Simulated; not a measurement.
**CaGe$_{2}$Pd$_{2}$: do energies and stresses tell the same story?**

Theory: DFT PBE, scalar-relativistic, plane waves, PAW.

Settings: cutoff 420 eV, Γ-centred mesh 12×12×12 on the computed 5-atom cell, Gaussian smearing of 0.10 eV; no spin polarisation.

Relaxed cell: I4/mmm, a = 4.357 Å, b = 4.357 Å, c = 10.168 Å, α = 90.00°, β = 90.00°, γ = 90.00°, 5 atoms in the primitive cell. Whether it is the stable form of this composition wasn't checked.

Energies at zero smearing and pressures from the stress tensor, at volumes with shape and atoms relaxed:
```tsv
V (Å³/atom)	E − E(first) (meV/atom)	P (GPa)
16.985	0.00	14.56
17.564	-44.15	9.99
18.143	-73.11	6.10
18.722	-89.07	2.80
19.301	-94.03	0.00
19.880	-89.79	-2.32
20.459	-77.88	-4.24
21.231	-52.34	-6.27
```

Problem. Check P = −dE/dV between neighbouring volumes, and get the bulk modulus from the pressures alone.

Solution. With 1 eV/Å³ = 160.2 GPa:
```json
{"middle V (Å³/atom)": "17.274", "−ΔE/ΔV (GPa)": "12.217", "mean P (GPa)": "12.275"}
{"middle V (Å³/atom)": "17.853", "−ΔE/ΔV (GPa)": "8.012", "mean P (GPa)": "8.045"}
{"middle V (Å³/atom)": "18.432", "−ΔE/ΔV (GPa)": "4.417", "mean P (GPa)": "4.449"}
{"middle V (Å³/atom)": "19.011", "−ΔE/ΔV (GPa)": "1.373", "mean P (GPa)": "1.400"}
{"middle V (Å³/atom)": "19.590", "−ΔE/ΔV (GPa)": "-1.175", "mean P (GPa)": "-1.156"}
{"middle V (Å³/atom)": "20.170", "−ΔE/ΔV (GPa)": "-3.294", "mean P (GPa)": "-3.278"}
{"middle V (Å³/atom)": "20.845", "−ΔE/ΔV (GPa)": "-5.299", "mean P (GPa)": "-5.255"}
```

The two differ by 0.06 GPa at most. The mean of two end pressures misses the average over a step by about ΔV² P″/12, up to 0.06 GPa here; with that taken off 0.02 GPa remains. Around V = 19.301 Å³/atom, the two neighbours give B = −V ΔP/ΔV = 19.301 × 5.11 / 1.158 = 85.2 GPa, against B0 = 84.0 GPa from the Birch–Murnaghan fit of the energies.

Cost: 9 runs of about 27 core-minutes in all, on Arm Neoverse V1 (shared hosts).